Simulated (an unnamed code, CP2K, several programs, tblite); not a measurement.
Energy against volume for a 4-atom cell of BP (P6_3mc) from a materials database, at fixed shape and fractional coordinates, computed by several methods (PBE and r2SCAN, where shown, with plane waves in the unnamed code); the cell shown is that of r2SCAN. With free coordinates or axes held, a curve is too stiff, and on another method's shape its minimum isn't the method's own volume. It is hexagonal, P6_3mc (No. 186); conventional cell a = 3.191 Å, c = 5.295 Å, 11.67 Å³ an atom. Around B lie 4 P at 1.96–1.98 Å; around P lie 4 B at 1.96–1.98 Å. The values are computed, spin-unpolarised, and not measurements. Energies count from each curve's lowest point; fits are third-order Birch-Murnaghan.

Space group P6_3mc (No. 186). a = 3.191 Å, b = 3.191 Å, c = 5.295 Å, α = 90.00°, β = 90.00°, γ = 120.00°
```json
{"atom": "B", "site": "2b", "symmetry": "3m.", "x": "0.6667", "y": "0.3333", "z": "0.5004"}
{"atom": "P", "site": "2b", "symmetry": "3m.", "x": "0.6667", "y": "0.3333", "z": "0.8746"}
```

Problem. r2SCAN, on the shape of its own relaxed cell, gives
```tsv
V (Å³/atom)	E (meV/atom)
10.972	24.61
11.322	5.87
11.673	0.00
12.023	5.29
12.373	20.24
```
What equilibrium volume and bulk modulus follow?

Solution. V₀ = 11.67 Å³ an atom and B₀ = 170 GPa.

PBE/SZV (CP2K), on the shape of the cell shown:
```tsv
V (Å³/atom)	E (meV/atom)
10.272	317.48
10.972	144.49
11.673	44.75
12.373	0.96
13.073	0.00
```
V₀ = 12.73 Å³ an atom and B₀ = 155 GPa. The lowest point lies at an end of the range, so the fit is barely bracketed.

GFN1-xTB (tblite), on the shape of the cell shown, as a cluster of 72 atoms at the zone centre:
```tsv
V (Å³/atom)	E (meV/atom)
10.272	176.07
10.972	55.72
11.673	3.10
12.373	0.00
13.073	33.49
```
V₀ = 12.07 Å³ an atom and B₀ = 163 GPa.

Problem. PBE, on the shape of its own relaxed cell, gives
```tsv
V (Å³/atom)	E (meV/atom)
11.054	23.79
11.407	5.68
11.760	0.00
12.113	5.08
12.465	19.48
```
What equilibrium volume and bulk modulus follow?

Solution. V₀ = 11.76 Å³ an atom and B₀ = 163 GPa.

PBE/DZVP (CP2K), on the shape of the cell shown:
```csv
V (Å³/atom),E (meV/atom)
10.272,120.39
10.972,30.93
11.673,0.00
12.373,13.16
13.073,59.50
```
V₀ = 11.78 Å³ an atom and B₀ = 161 GPa.

Wall times, where recorded: PBE single point in the unnamed code (5 runs, 4 atoms), 1.3 to 1.4 s each on 2 threads; r2SCAN single point in the unnamed code (5 runs, 4 atoms), 2.8 to 3.2 s each on 2 threads. They ran on Arm Neoverse V1. The times give a sense of scale. The hosts were shared, so the times are rough. The unnamed code was a development build.
